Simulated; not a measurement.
**FeS: magnetic states**

The task, for FeS: find which magnetic order is lowest.

Computed with an electronic-structure code (DFT PBE, scalar-relativistic, plane waves, PAW, unless a step's input says otherwise).

1 further run of the same task is left out (it didn't finish).

**Experimental background.**

“Mackinawite formation from elemental iron and sulfur”, 2021, pmc:9041996 quotes, for a powder of FeS: lattice constant a 3.6735 ± 0.0004 Å; lattice constant c 5.0328 ± 0.0007 Å.

The results are compared with them further down.

## Step 1: Starting point

It takes space group P4/nmm (No. 129, tetragonal). Conventional cell: a = 3.674 Å, b = 3.674 Å, c = 5.033 Å, α = 90.00°, β = 90.00°, γ = 90.00°. Around Fe (site symmetry -4m2) lie 4 S at 2.26 Å. S (site symmetry 4mm) has 4 Fe at 2.26 Å as nearest neighbours.

Coordinates:

```
Fe S
1.0
     3.67350    0.00000    0.00000
     0.00000    3.67350    0.00000
     0.00000    0.00000    5.03280
Fe S
2 2
Direct
  0.00000 0.00000 0.00000
  0.50000 0.50000 0.00000
  0.00000 0.50000 0.26020
  0.50000 0.00000 0.73980
```

The structure comes from the Crystallography Open Database; it is used as listed.

## Step 2: The base input

input.yaml

```yaml
crystal:
  lattice:
    - [3.6735, 0.0, 0.0]
    - [0.0, 3.6735, 0.0]
    - [0.0, 0.0, 5.0328]
  atoms:
    - { symbol: Fe, position: [0.0, 0.0, 0.0], spin: 1.67 }
    - { symbol: Fe, position: [0.5, 0.5, 0.0], spin: -1.67 }
    - { symbol: S, position: [0.0, 0.5, 0.2602] }
    - { symbol: S, position: [0.5, 0.0, 0.7398] }
basis:
  ecutwfc: 420
kpoints:
  mp_grid: { grid: [12, 12, 8] }
hamiltonian:
  xc: pbe
scf:
  occupations: { method: gaussian, width: 0.1 }
output:
  forces: true
  stress: true
  eigenvalues: true
  populations: true
magnetization:
  spin_polarized: true
```

Its results, from an earlier run: -2691.7213 eV/atom at zero smearing, pressure -5.21 GPa, largest force 1.128 eV/Å, no gap on the mesh, site moments Fe +1.57, Fe -1.57 μB, in 15 SCF cycles and 44 s.

## Step 3: Relaxing from the start: no spin polarisation

input.yaml

```yaml
crystal:
  lattice:
    - [3.6735, 0.0, 0.0]
    - [0.0, 3.6735, 0.0]
    - [0.0, 0.0, 5.0328]
  atoms:
    - { symbol: Fe, position: [0.0, 0.0, 0.0] }
    - { symbol: Fe, position: [0.5, 0.5, 0.0] }
    - { symbol: S, position: [0.0, 0.5, 0.2602] }
    - { symbol: S, position: [0.5, 0.0, 0.7398] }
basis:
  ecutwfc: 420
kpoints:
  mp_grid: { grid: [12, 12, 8] }
hamiltonian:
  xc: pbe
scf:
  occupations: { method: gaussian, width: 0.1 }
  lower_state_search: "off"
output:
  forces: true
  stress: true
  eigenvalues: true
relax:
  adjacent_minimum: "off"
  f_tol: 0.01
  max_steps: 60
  cell: { stress_tol: 0.05 }
```

Log:

```text
Warning: RAYON_NUM_THREADS=2 ignored (pool sized by the plan → 2); use --threads N
Engine: dft, aarch64-unknown-linux-gnu
Pseudopotentials: kind: paw
Pseudopotential: Fe, paw, valence charge 16, recommended cutoff 420 eV (normal), Fe.paw
Pseudopotential: S, paw, valence charge 6, recommended cutoff 420 eV (normal), S.paw
Functional definition: PBE
  parameter kappa = 0.804
  parameter beta = 0.06672455060314922
  exchange = pbe_x(kappa = kappa, mu = beta*pi^2/3)
  correlation = pbe_c(beta = beta)
Crystal: 4 atoms, lattice volume = 67.916 Å³
Basis set: ecut = 420 eV, 1329 PW (Γ), exchange–correlation on 50×50×72 points (8 copies of the dense FFT grid, shifted against one another)
Bands: 27, of which v1, the nominal top of the filled ones, is band 22 counted from 1 (21 counted from 0)
Symmetry: 16 space group operations
Space group: P4/nmm (ITA 129), of the structure as read, at distance tolerance 4.1e-5 Å
k-points: 140 of 1152
Non-local potential: Fe, projectors of the file, l = 0: 3, l = 1: 2, l = 2: 3, l = 3: 1
Non-local potential: S, projectors of the file, l = 0: 2, l = 1: 2, l = 2: 2
PAW form: soft (Blöchl's): semilocal exchange-correlation on the pseudo side does not see the compensation charge
PAW one-centre angular grid: Fe, 590 points (default); XC on 64 Gauss nodes
PAW one-centre angular grid: S, 110 points (default); XC on 64 Gauss nodes
Initial density: superposition of atomic densities (neutral atoms: chi_scale 0, normalization atom), corrected by the library's trained network
Initial wavefunctions: pseudopotential atomic-orbital guess
Functional: x = pbe(κ = 0.804, μ = 0.2195149727645171), c = pbe(β = 0.06672455060314922)
SCF iter   1: F=—  HF=-10766.794681 eV  |F-HF|=—  |Δ(HF+E_count)|=         —  Δρ=4.34e-3  dr2=3.64e-3  ethr=1.77e-3  ⟨swp⟩=5.1  Hψ=15705  notcnv=0
preconditioner: auto → LDOS  [metal: Δε(μ)=0.008 eV  Ē_g=6.321 eV  σ=0.100 eV  W_gap=0.04  n_scr=20 (ndim 8)  ℏωp=23.8 eV  f_vac=0.033  D(μ)=2.85/eV (n_scr^D=28)  β→1.0]
SCF iter   2: F=—  HF=-10766.796390 eV  |F-HF|=—  |Δ(HF+E_count)|=   1.71e-3  Δρ=4.48e-3  dr2=4.75e-3  ethr=8.26e-6  ⟨swp⟩=2.0  Hψ=8405  notcnv=0  defer=1
SCF iter   3: F=—  HF=-10766.794729 eV  |F-HF|=—  |Δ(HF+E_count)|=   1.66e-3  Δρ=1.02e-3  dr2=5.21e-4  ethr=8.26e-6  ⟨swp⟩=3.0  Hψ=6889  notcnv=0  defer=1
SCF iter   4: F=—  HF=-10766.794688 eV  |F-HF|=—  |Δ(HF+E_count)|=   4.02e-5  Δρ=6.03e-4  dr2=1.37e-4  ethr=1.18e-6  ⟨swp⟩=2.1  Hψ=5068  notcnv=0  defer=1
SCF iter   5: F=—  HF=-10766.794664 eV  |F-HF|=—  |Δ(HF+E_count)|=   2.47e-5  Δρ=9.90e-5  dr2=4.23e-6  ethr=3.10e-7  ⟨swp⟩=2.0  Hψ=3967  notcnv=0  defer=1
SCF iter   6: F=—  HF=-10766.794596 eV  |F-HF|=—  |Δ(HF+E_count)|=   6.74e-5  Δρ=2.14e-5  dr2=1.65e-7  ethr=9.62e-9  ⟨swp⟩=2.1  Hψ=5004  notcnv=0  defer=1
SCF iter   7: F=-10766.794596 eV  HF=-10766.794596 eV  |F-HF|=1.49e-10  |Δ(HF+E_count)|=   2.42e-8  Δρ=2.08e-6  dr2=2.24e-9  ethr=2.27e-10  ⟨swp⟩=6.8  Hψ=16097  notcnv=0
SCF 1 converged in 7 iterations: F = -10766.794596 eV  dr2 = 2.24e-9
relax step   1: F+E_penalty+E_count = -10766.79459635 eV  Δ(F+E_penalty+E_count) = +0.000e0 eV  max|allowed force component| = 2.004e0 eV/Å  Δτ_max = 0.0000 Å  P = -10.781 GPa  Ω = 67.916 Å³  (7 SCF iters, dr2 threshold 1.00e-7 eV, accepted)
Crystal: 4 atoms, lattice volume = 70.061 Å³
Basis set: ecut = 420 eV, 1377 PW (Γ), exchange–correlation on 50×50×72 points (8 copies of the dense FFT grid, shifted against one another)
Initial density: handed on by an earlier stage of this run
Initial wavefunctions: those handed on with the density
iter 1 solved again at ethr=1.50e-4 eV; its pass at ethr=3.10e-3 eV (dr2=6.58e-2 eV) is discarded
SCF iter   1: F=—  HF=-10767.108198 eV  |F-HF|=—  |Δ(HF+E_count)|=         —  Δρ=9.63e-3  dr2=6.48e-2  ethr=1.50e-4  ⟨swp⟩=1.9  Hψ=20375  notcnv=0
preconditioner: auto → LDOS  [metal: Δε(μ)=0.009 eV  Ē_g=6.605 eV  σ=0.100 eV  W_gap=0.05  n_scr=20 (ndim 8)  ℏωp=23.5 eV  f_vac=0.137  D(μ)=2.13/eV (n_scr^D=14)  β→1.0]
SCF iter   2: F=—  HF=-10767.108484 eV  |F-HF|=—  |Δ(HF+E_count)|=   2.86e-4  Δρ=6.31e-3  dr2=6.09e-2  ethr=1.47e-4  ⟨swp⟩=2.0  Hψ=6438  notcnv=0
SCF iter   3: F=—  HF=-10767.095862 eV  |F-HF|=—  |Δ(HF+E_count)|=   1.26e-2  Δρ=9.90e-4  dr2=9.88e-4  ethr=1.38e-4  ⟨swp⟩=2.0  Hψ=5835  notcnv=0
SCF iter   4: F=—  HF=-10767.095838 eV  |F-HF|=—  |Δ(HF+E_count)|=   2.44e-5  Δρ=7.91e-4  dr2=3.15e-4  ethr=2.25e-6  ⟨swp⟩=2.2  Hψ=6191  notcnv=0
SCF iter   5: F=—  HF=-10767.095727 eV  |F-HF|=—  |Δ(HF+E_count)|=   1.11e-4  Δρ=9.45e-5  dr2=3.12e-6  ethr=7.15e-7  ⟨swp⟩=2.1  Hψ=5106  notcnv=0
SCF iter   6: F=-10767.095728 eV  HF=-10767.095728 eV  |F-HF|=3.80e-8  |Δ(HF+E_count)|=   5.58e-7  Δρ=2.29e-5  dr2=2.96e-7  ethr=9.09e-10  ⟨swp⟩=7.7  Hψ=18558  notcnv=0
SCF 2 converged in 6 iterations: F = -10767.095728 eV  dr2 = 2.96e-7
relax step   2: F+E_penalty+E_count = -10767.09572774 eV  Δ(F+E_penalty+E_count) = -3.011e-1 eV  max|allowed force component| = 8.224e-1 eV/Å  Δτ_max = 0.1281 Å  P = -5.168 GPa  Ω = 70.061 Å³  energy of the carried Pulay correction = -4.307e-4 eV  (6 SCF iters, dr2 threshold 4.00e-7 eV, accepted)
Crystal: 4 atoms, lattice volume = 71.138 Å³
Basis set: ecut = 420 eV, 1391 PW (Γ), exchange–correlation on 50×50×72 points (8 copies of the dense FFT grid, shifted against one another)
iter 1 solved again at ethr=6.86e-5 eV; its pass at ethr=3.10e-3 eV (dr2=3.02e-2 eV) is discarded
SCF iter   1: F=—  HF=-10767.156083 eV  |F-HF|=—  |Δ(HF+E_count)|=         —  Δρ=7.66e-3  dr2=3.02e-2  ethr=6.86e-5  ⟨swp⟩=1.3  Hψ=23164  notcnv=0
preconditioner: auto → LDOS  [metal: Δε(μ)=0.054 eV  Ē_g=6.913 eV  σ=0.100 eV  W_gap=0.29  n_scr=20 (ndim 8)  ℏωp=23.3 eV  f_vac=0.191  D(μ)=1.44/eV (n_scr^D=6)  β→1.0]
SCF iter   2: F=—  HF=-10767.157120 eV  |F-HF|=—  |Δ(HF+E_count)|=   1.04e-3  Δρ=5.49e-3  dr2=3.84e-2  ethr=6.86e-5  ⟨swp⟩=2.0  Hψ=6432  notcnv=0
SCF iter   3: F=—  HF=-10767.151295 eV  |F-HF|=—  |Δ(HF+E_count)|=   5.82e-3  Δρ=2.73e-3  dr2=5.58e-3  ethr=6.86e-5  ⟨swp⟩=2.0  Hψ=6069  notcnv=0
SCF iter   4: F=—  HF=-10767.150738 eV  |F-HF|=—  |Δ(HF+E_count)|=   5.57e-4  Δρ=8.83e-4  dr2=4.02e-4  ethr=1.27e-5  ⟨swp⟩=2.1  Hψ=5112  notcnv=0
SCF iter   5: F=—  HF=-10767.150634 eV  |F-HF|=—  |Δ(HF+E_count)|=   1.04e-4  Δρ=1.94e-4  dr2=1.77e-5  ethr=9.13e-7  ⟨swp⟩=2.0  Hψ=5869  notcnv=0
SCF iter   6: F=—  HF=-10767.150556 eV  |F-HF|=—  |Δ(HF+E_count)|=   7.78e-5  Δρ=4.60e-5  dr2=1.21e-6  ethr=4.02e-8  ⟨swp⟩=2.0  Hψ=6109  notcnv=0
SCF iter   7: F=-10767.150556 eV  HF=-10767.150556 eV  |F-HF|=1.25e-8  |Δ(HF+E_count)|=   9.42e-9  Δρ=6.47e-6  dr2=1.78e-8  ethr=9.09e-10  ⟨swp⟩=7.3  Hψ=17920  notcnv=0
SCF 3 converged in 7 iterations: F = -10767.150556 eV  dr2 = 1.78e-8
relax step   3: F+E_penalty+E_count = -10767.15055600 eV  Δ(F+E_penalty+E_count) = -5.483e-2 eV  max|allowed force component| = 4.363e-1 eV/Å  Δτ_max = 0.0996 Å  P = +1.957 GPa  Ω = 71.138 Å³  energy of the carried Pulay correction = -6.418e-4 eV  (7 SCF iters, dr2 threshold 4.00e-7 eV, accepted)
[... from here on, the SCF cycles and remarks between the steps are left out ...]
relax step   4: F+E_penalty+E_count = -10767.16232108 eV  Δ(F+E_penalty+E_count) = -1.177e-2 eV  max|allowed force component| = 5.220e-2 eV/Å  Δτ_max = 0.0436 Å  P = -0.238 GPa  Ω = 70.102 Å³  energy of the carried Pulay correction = -4.387e-4 eV  (7 SCF iters, dr2 threshold 4.00e-7 eV, accepted)
relax step   5: F+E_penalty+E_count = -10767.16275096 eV  Δ(F+E_penalty+E_count) = -4.299e-4 eV  max|allowed force component| = 1.985e-2 eV/Å  Δτ_max = 0.0108 Å  P = -0.056 GPa  Ω = 70.649 Å³  energy of the carried Pulay correction = -5.464e-4 eV  (6 SCF iters, dr2 threshold 2.62e-7 eV, accepted)
relax step   6: F+E_penalty+E_count = -10767.16281090 eV  Δ(F+E_penalty+E_count) = -5.994e-5 eV  max|allowed force component| = 2.528e-5 eV/Å  Δτ_max = 0.0002 Å  P = -0.008 GPa  Ω = 70.599 Å³  energy of the carried Pulay correction = -5.366e-4 eV  (5 SCF iters, dr2 threshold 5.48e-8 eV, accepted)
relax step   7: F+E_penalty+E_count = -10767.16864092 eV  Δ(F+E_penalty+E_count) = -5.830e-3 eV  max|allowed force component| = 3.192e-3 eV/Å  Δτ_max = 0.0000 Å  P = +0.185 GPa  Ω = 70.599 Å³  stress off target by 4.88e-1 GPa  SCF on the basis re-selected at this cell (its energy is not comparable with the rows above)  (8 SCF iters)
relax step   8: F+E_penalty+E_count = -10767.17131650 eV  Δ(F+E_penalty+E_count) = -2.676e-3 eV  max|allowed force component| = 4.040e-3 eV/Å  Δτ_max = 0.0166 Å  P = +0.116 GPa  Ω = 71.705 Å³  energy of the carried Pulay correction = -2.888e-4 eV  (6 SCF iters, dr2 threshold 4.00e-7 eV, accepted)
relax step   9: F+E_penalty+E_count = -10767.17308720 eV  Δ(F+E_penalty+E_count) = -1.771e-3 eV  max|allowed force component| = 2.380e-2 eV/Å  Δτ_max = 0.0350 Å  P = +0.134 GPa  Ω = 74.006 Å³  energy of the carried Pulay correction = -1.169e-3 eV  (6 SCF iters, dr2 threshold 2.55e-7 eV, accepted)
relax step  10: F+E_penalty+E_count = -10767.17305255 eV  Δ(F+E_penalty+E_count) = +3.464e-5 eV  max|allowed force component| = 1.937e-3 eV/Å  Δτ_max = 0.0008 Å  P = -0.013 GPa  Ω = 74.171 Å³  energy of the carried Pulay correction = -1.252e-3 eV  (5 SCF iters, dr2 threshold 5.23e-8 eV, accepted)
relax step  11: F+E_penalty+E_count = -10767.17518194 eV  Δ(F+E_penalty+E_count) = -2.129e-3 eV  max|allowed force component| = 3.827e-3 eV/Å  Δτ_max = 0.0000 Å  P = +0.009 GPa  Ω = 74.171 Å³  stress off target by 1.09e-1 GPa  SCF on the basis re-selected at this cell (its energy is not comparable with the rows above)  (8 SCF iters)
relax step  12: F+E_penalty+E_count = -10767.17554174 eV  Δ(F+E_penalty+E_count) = -3.598e-4 eV  max|allowed force component| = 6.695e-3 eV/Å  Δτ_max = 0.0138 Å  P = +0.058 GPa  Ω = 75.115 Å³  energy of the carried Pulay correction = -2.277e-4 eV  (7 SCF iters, dr2 threshold 2.97e-8 eV, accepted)
relax step  13: F+E_penalty+E_count = -10767.17545490 eV  Δ(F+E_penalty+E_count) = +8.684e-5 eV  max|allowed force component| = 5.621e-3 eV/Å  Δτ_max = 0.0128 Å  P = +0.027 GPa  Ω = 76.059 Å³  energy of the carried Pulay correction = -5.078e-4 eV  (7 SCF iters, dr2 threshold 2.40e-8 eV, accepted)
relax step  14: F+E_penalty+E_count = -10767.17606587 eV  Δ(F+E_penalty+E_count) = -6.110e-4 eV  max|allowed force component| = 5.008e-3 eV/Å  Δτ_max = 0.0000 Å  P = +0.027 GPa  Ω = 76.059 Å³  stress off target by 5.39e-2 GPa  SCF on the basis re-selected at this cell (its energy is not comparable with the rows above)  (8 SCF iters)
relax step  15: F+E_penalty+E_count = -10767.17602544 eV  Δ(F+E_penalty+E_count) = +4.044e-5 eV  max|allowed force component| = 1.408e-3 eV/Å  Δτ_max = 0.0054 Å  P = +0.009 GPa  Ω = 76.476 Å³  energy of the carried Pulay correction = -9.306e-5 eV  (6 SCF iters, dr2 threshold 7.26e-9 eV, accepted)
relax step  16: F+E_penalty+E_count = -10767.17597707 eV  Δ(F+E_penalty+E_count) = +4.837e-5 eV  max|allowed force component| = 4.807e-4 eV/Å  Δτ_max = 0.0031 Å  P = +0.002 GPa  Ω = 76.710 Å³  energy of the carried Pulay correction = -1.492e-4 eV  (8 SCF iters, accepted)
iter 1 solved again at ethr=3.59e-7 eV; its pass at ethr=3.10e-3 eV (dr2=1.58e-4 eV) is discarded
SCF iter   1: F=—  HF=-10767.171594 eV  |F-HF|=—  |Δ(HF+E_count)|=         —  Δρ=3.38e-4  dr2=2.86e-6  ethr=3.59e-7  ⟨swp⟩=3.3  Hψ=27279  notcnv=0
preconditioner: auto → LDOS  [metal: Δε(μ)=0.010 eV  Ē_g=6.788 eV  σ=0.100 eV  W_gap=0.06  n_scr=20 (ndim 8)  ℏωp=22.4 eV  f_vac=0.234  D(μ)=1.57/eV (n_scr^D=6)  β→1.0]
SCF iter   2: F=—  HF=-10767.176132 eV  |F-HF|=—  |Δ(HF+E_count)|=   4.54e-3  Δρ=8.97e-5  dr2=8.45e-6  ethr=6.50e-9  ⟨swp⟩=3.0  Hψ=6858  notcnv=0
SCF iter   3: F=—  HF=-10767.176131 eV  |F-HF|=—  |Δ(HF+E_count)|=   8.33e-7  Δρ=5.23e-5  dr2=1.88e-6  ethr=6.50e-9  ⟨swp⟩=2.0  Hψ=5596  notcnv=0
SCF iter   4: F=—  HF=-10767.176130 eV  |F-HF|=—  |Δ(HF+E_count)|=   3.82e-7  Δρ=1.16e-5  dr2=8.64e-8  ethr=4.28e-9  ⟨swp⟩=2.0  Hψ=5149  notcnv=0
SCF iter   5: F=—  HF=-10767.176130 eV  |F-HF|=—  |Δ(HF+E_count)|=   1.63e-7  Δρ=2.52e-6  dr2=6.54e-9  ethr=1.96e-10  ⟨swp⟩=2.0  Hψ=5634  notcnv=0
SCF iter   6: F=—  HF=-10767.176130 eV  |F-HF|=—  |Δ(HF+E_count)|=   2.92e-8  Δρ=9.07e-7  dr2=5.02e-10  ethr=1.49e-11  ⟨swp⟩=2.0  Hψ=4927  notcnv=0
SCF iter   7: F=-10767.176130 eV  HF=-10767.176130 eV  |F-HF|=2.55e-11  |Δ(HF+E_count)|=   1.21e-9  Δρ=1.58e-7  dr2=1.47e-11  ethr=1.00e-12  ⟨swp⟩=4.0  Hψ=16947  notcnv=0
SCF 17 converged in 7 iterations: F = -10767.176130 eV  dr2 = 1.47e-11
relax step  17: F+E_penalty+E_count = -10767.17613050 eV  Δ(F+E_penalty+E_count) = -1.534e-4 eV  max|allowed force component| = 3.287e-4 eV/Å  Δτ_max = 0.0000 Å  P = +0.000 GPa  Ω = 76.710 Å³  stress off target by 5.64e-3 GPa  SCF on the basis re-selected at this cell (its energy is not comparable with the rows above)  (7 SCF iters)
basis re-selected at this cell: Δ(F+E_penalty+E_count) = -1.534e-4 eV, ΔP = -0.002 GPa vs the last step (what re-selecting the basis moved, of the pressure what is left beyond the Pulay correction that the steps carried, after the strain that the cell walked since its last selection, with what the two solves' SCF thresholds leave and, on support functions, any second-order correction that the steps lacked; it is no measure of the basis error at this ecutwfc). This SCF's stress stands 5.64e-3 GPa from its target on what of the cell is left free (relax.cell.stress_tol is 5.00e-2 GPa) and its largest allowed force component is 3.29e-4 eV/Å (relax.f_tol is 1.00e-2 eV/Å): within both
SCF converged after 7 iterations
Free energy (F): -10767.176130 eV
Harris-Foulkes:  -10767.176130 eV  (|F-HF|=2.55e-11)
Internal energy: -10767.168286 eV  (E = F + TS)
E sigma→0 (E₀):  -10767.172208 eV
Entropy (-TS):   -0.007844 eV (-1.961 meV/atom)
Fermi energy:    7.921312 eV
--- Per-component energies (eV) ---
  E_band       = -762.548228
  E_kinetic    = 929.114223
  E_local      = -9273.820569  (includes V_loc(G=0)·N_el)
  E_nonlocal   = 488.748578
  E_hartree    = 4090.410417
  E_xc         = -432.672029
  E_vxc        = -482.186812  (∫ρ·V_xc dr)
  E_paw        = -3931.406896  (= ΣΔE_a)
  E_vpaw       = -605.225967  (= ΣTr[D̂ρ^β])
  E_aug_tail   = 0.001724  (compensation charges beyond the density's cutoff)
  E_ewald      = -2637.543732
  E_smearing   = -0.007844  (= −TS)
  E_closure    = -0.000000  (closes the sum)
  Σ components = -10767.176130   (vs F -10767.176130, Δ=0.00e0)
--- Forces (eV/Å), atoms counted from 1 ---
  atom   1  Fe    -0.00000000     0.00000000     0.00000000
  atom   2  Fe     0.00000000     0.00000000    -0.00000000
  atom   3  S      0.00000000     0.00000000     0.00032874
  atom   4  S     -0.00000000     0.00000000    -0.00032874
  max |Σ_I F_I| component: 1.67e-16 eV/Å
--- Stress (GPa, compression-positive) ---
       -0.002231      -0.000000       0.000000
       -0.000000      -0.002231      -0.000000
        0.000000      -0.000000       0.005640
  P = ⅓ Tr σ = 0.0004 GPa (0.004 kbar)
--- Band table (eV; the first three rows and the last of 140) ---
  k-point 0: bands = ["-78.8934", "-78.8434", "-45.1942", "-45.1942", "-44.9912", "-44.9912", "-44.7956", "-44.7436", "-7.0785", "-5.8099", "1.9835", "2.5603", "3.0225", "3.0225", "3.8979", "3.8979", "4.6874", "7.2629", "7.5543", "7.8567", "8.2375", "8.2375", "8.8512", "9.3837", "10.4669", "10.4669", "11.3272"]
  k-point 1: bands = ["-78.8934", "-78.8434", "-45.1942", "-45.1942", "-44.9912", "-44.9912", "-44.7956", "-44.7436", "-7.0707", "-5.8215", "2.0051", "2.5448", "3.0184", "3.0184", "3.9037", "3.9037", "4.6875", "7.2657", "7.5794", "7.8566", "8.2410", "8.2410", "8.8512", "9.2713", "10.4492", "10.4492", "11.5138"]
  k-point 2: bands = ["-78.8934", "-78.8434", "-45.1942", "-45.1942", "-44.9912", "-44.9912", "-44.7956", "-44.7436", "-7.0513", "-5.8500", "2.0638", "2.5009", "3.0086", "3.0086", "3.9174", "3.9174", "4.6876", "7.2726", "7.6460", "7.8563", "8.2495", "8.2495", "8.8512", "9.0408", "10.4070", "10.4070", "11.9511"]
  k-point 139: bands = ["-78.8680", "-78.8680", "-45.2257", "-45.2257", "-44.9701", "-44.9701", "-44.7684", "-44.7684", "-5.6236", "-5.6236", "1.4298", "1.4298", "3.4582", "3.4582", "4.4560", "4.4560", "5.8689", "5.8689", "5.9944", "5.9944", "7.3059", "7.3059", "7.5496", "7.5496", "9.1218", "9.1218", "14.3386"]
--- Relaxed structure (13 steps of the walk, 13 accepted, 4 SCFs on fresh bases) ---
  F+E_penalty+E_count = -10767.17613050 eV   max|allowed force component| = 3.287e-4 eV/Å   (the final SCF, on the basis selected at the relaxed cell)
  cell:  # Å, volume = 76.7099 Å³
    - [3.5911405435891393, 3.2513611718707526e-34, 0.0]
    - [3.2513611718707526e-34, 3.5911405435891393, 0.0]
    - [0.0, 0.0, 5.9482144385184155]
  atoms:
    - { symbol: Fe, position: [7.64783312499052e-36, -3.839916213384362e-37, -1.3787342838791982e-18] }
    - { symbol: Fe, position: [0.5, 0.5, -1.3787342838791986e-18] }
    - { symbol: S, position: [-8.774208547583268e-36, 0.5, 0.2040587205707272] }
    - { symbol: S, position: [0.5, 1.2543726297055518e-36, 0.795941279429273] }
```

Run time: 2.1 min. Hardware: 2 threads of an Arm CPU, shared host; peak memory 0.51 GiB.

The steps of the relaxation:

```csv
step,energy from step 1 (eV/cell),largest force component (eV/Å),pressure (GPa),volume (Å³)
1,0.0000,2.0043,-10.78,67.92
2,-0.3011,0.8224,-5.17,70.06
3,-0.3560,0.4363,1.96,71.14
4,-0.3677,0.0522,-0.24,70.10
5,-0.3682,0.0198,-0.06,70.65
6,-0.3682,0.0000,-0.01,70.60
7,-0.3740,0.0032,0.18,70.60
8,-0.3767,0.0040,0.12,71.70
9,-0.3785,0.0238,0.13,74.01
10,-0.3785,0.0019,-0.01,74.17
11,-0.3806,0.0038,0.01,74.17
12,-0.3809,0.0067,0.06,75.11
13,-0.3809,0.0056,0.03,76.06
14,-0.3815,0.0050,0.03,76.06
15,-0.3814,0.0014,0.01,76.48
16,-0.3814,0.0005,0.00,76.71
17,-0.3815,0.0003,0.00,76.71
```

Step 1 is the start. Steps 7, 11, 14, 17 each repeat the geometry before them on a plane-wave basis chosen anew, so the energy can jump there without any move.

|  | before | after | change |
| --- | --- | --- | --- |
| a (Å) | 3.674 | 3.591 | -2.2 % |
| b (Å) | 3.674 | 3.591 | -2.2 % |
| c (Å) | 5.033 | 5.948 | +18.2 % |
| volume (Å³/atom) | 16.98 | 19.18 | +12.9 % |
| shortest distance (Å) | 2.256 | 2.167 | -3.9 % |
| space group (0.01 Å) | P4/nmm | P4/nmm | same |

The end holds layers, chains or molecules that no bond joins, and this functional has no dispersion term, so the space between them comes out too large.

Forces and stress were held to the start's 16 operations: a distortion of lower symmetry was not tested.

Read-out: -2691.7931 eV/atom at zero smearing, volume 19.18 Å³/atom and no gap on the mesh.

[end of part 1 of 2]
